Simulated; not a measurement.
# CaF2 under changes of volume

One of the cells (14.167 Å³/atom); the others are scaled copies at fixed shape and fractional positions:

```
Ca F
1.0
     3.74957    0.00000    0.00000
     0.00000    3.74957    0.00000
     0.00000    0.00000    3.02289
Ca F
1 2
Direct
  0.00000 0.00000 0.50000
  0.50000 0.00000 0.00000
  0.00000 0.50000 0.00000
```

The cell comes from a database or a generator and needn't be the stable form of this composition.

| Property | Result |
| --- | --- |
| Program | unnamed code |
| Functional | LDA |
| Potentials or basis | built-in PAW |
| Cutoff | 420 eV (not typed: the program's choice for these potentials) |
| k mesh | 7 × 7 × 9 |
| Occupations | fermi-dirac, width 0.05 eV |
| Spin | no spin polarisation |

```tsv
volume (Å³/atom)	energy over the lowest point (meV/atom)	pressure (GPa)
13.317	0.00	-3.8
13.600	?	?
13.883	19.13	-6.9
14.167	32.45	-8.1
14.450	47.77	-9.2
14.733	65.00	-10.2
15.017	83.78	-11.1
```

Q: What does the run at 13.600 Å³/atom give?

A: Energy over the lowest point 8.21 meV/atom; pressure -5.5 GPa.

Worked out: A Birch-Murnaghan fit of order 3 (a polynomial in V^(-2/3)) to the other rows has no minimum within the range. It gives 8.21 meV/atom at 13.600 Å³/atom, against the run's 8.21, and -dE/dV = -5.4 GPa, against -5.5.

Energies are extrapolated to zero smearing.

Caveats: the PAW data sets come from PBE, with cores solved anew for the run's functional, which leaves a small shift of forces and pressure.

Timing: 7 timed runs behind this (LDA single point; inputs of 3 atoms) took 1.4 to 2.4 s of wall time each (median 1.8 s), on one thread of Intel Xeon at 2.3 GHz. Launch command: `dft run input.yaml --threads 1 --pin off --max-ram 3584MiB --backend cpu --events-out ev --progress --plain --runs-dir out`. The hosts were shared, so the times are rough. The program was a development build.
